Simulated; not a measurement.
LaMg: stiffness from a series of strains

```
CELL_PARAMETERS angstrom
3.96500 0.00000 0.00000
0.00000 3.96500 0.00000
0.00000 0.00000 3.96500
ATOMIC_POSITIONS crystal
La 0.50000 0.50000 0.50000
Mg 0.00000 0.00000 0.00000
```

Atom numbers follow the list: La1, Mg2.

The geometry is COD entry 9008820, unchecked; take it as a test cell.

No spin–orbit coupling, which matters for the heavy atoms here.

Method: DFT, LDA, all-electron LAPW, scalar-relativistic.

The runs use a Γ-centred 10×10×10 k mesh, Fermi–Dirac smearing of 0.08 eV, basis error target 0.25 meV/atom, no spin polarisation.

The strain is applied along the Cartesian axes of the cell as listed (the other components stay zero). Fractional coordinates are held (clamped ions).

σ is the change of stress from the unstrained cell, whose pressure is -2.71 GPa (positive in compression); in σ tension is positive, so slopes are stress–strain coefficients at that pressure. In a metal the k mesh adds noise.

Only quantities that a quadratic follows smoothly over the whole series are listed; rougher ones are left out.

```
    εzz  σzz (GPa)  σxx (GPa)
-0.0200      -0.84      -0.50
 0.0000       0.00       0.00
 0.0100       0.39       0.23
 0.0200       0.76       0.45
```

**Question.** Fit the series and read off the stiffness at zero strain.

**Answer.** Least-squares fits y = p0 + p1 x + p2 x² to the rows give σzz (GPa): p1 = 40, p2 = -100; σxx (GPa): p1 = 23.7, p2 = -61. So C11 = 40 GPa and C12 = 24 GPa, which gives B = (C11 + 2 C12)/3 = 29 GPa.

**Question.** One run, at εzz = -0.0100, is withheld. Predict its row.

**Answer.** The fits give -0.41, -0.24; the run gave -0.41, -0.24.

Run times: 5 timed runs behind this (inputs of 2 atoms) needed 17 to 23 s of wall time each (median 22 s), on one thread of Arm Neoverse V2 or Intel Xeon Platinum 8375C (Ice Lake). Launch command: `dft run input.yaml --threads 1 --pin off --max-ram 3072MiB --backend cpu --events-out ev --progress --plain --runs-dir out`. The hosts were shared, and the program was a development build.
